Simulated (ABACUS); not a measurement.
Runs of ABACUS 3.10.1 on TaC. It takes space group Fm-3m (No. 225, cubic). Conventional cell: a = 4.446 Å, b = 4.446 Å, c = 4.446 Å, α = 90.00°, β = 90.00°, γ = 90.00°. Ta (site symmetry m-3m) has 6 C at 2.22 Å as nearest neighbours. Around C (site symmetry m-3m) lie 6 Ta at 2.22 Å. 

| task | potentials or basis | cell | gap on the mesh (eV) | pressure (GPa) | V0 of scaled cells (Å³/atom) | B0 (GPa) |
| --- | --- | --- | --- | --- | --- | --- |
| equation of state | PseudoDojo NC SR 0.4.1 PBE standard, TZDP LCAO (the cutoffs set its grid) | as given | - | - | (a) | 323 |
| equation of state | PseudoDojo NC SR 0.4.1 PBE standard, DZP LCAO (the cutoffs set its grid) | as given | - | - | 11.23 | 323 |
| single point | PseudoDojo NC SR 0.4.1 PBE standard, TZDP LCAO (the cutoffs set its grid) | as given | none | 6.7 | - | - |
| single point | PseudoDojo NC SR 0.4.1 PBE standard, DZP LCAO (the cutoffs set its grid) | atoms moved at random, drawn with an rms of 0.05 Å | none | 8.3 | - | - |
| single point | PseudoDojo NC SR 0.4.1 PBE standard, DZP LCAO (the cutoffs set its grid) | as given | none | 7.5 | - | - |

Alike in all rows: level PBE; no spin polarisation; k mesh 10 × 10 × 10; cutoff (eV) 1361; smearing fermi-dirac 0.05 eV.

Problem. Fill in the values left out.

Solution. (a) 11.21.

Caveats: the atomic orbitals were generated for these runs and aren't a published set; the basis of atomic orbitals isn't converged, which shifts pressures, moduli and gaps.

A k mesh can miss the band edges, and the runs leave out spin-orbit coupling on Ta.

A gap of «none» marks a metal or a gap under the smearing width.

Wall time of the runs with 2 atoms in the input: PBE single point (3 runs), 5.6 to 14 s each; PBE equation of state (2 runs), 39 to 74 s each. They ran on 4 MPI ranks of AMD EPYC 7B13 (Zen 3). Launch command: `OMP_NUM_THREADS=1 mpirun -np 4 abacus > log`. Each time covers all that its run computed. The hosts were shared with other jobs.
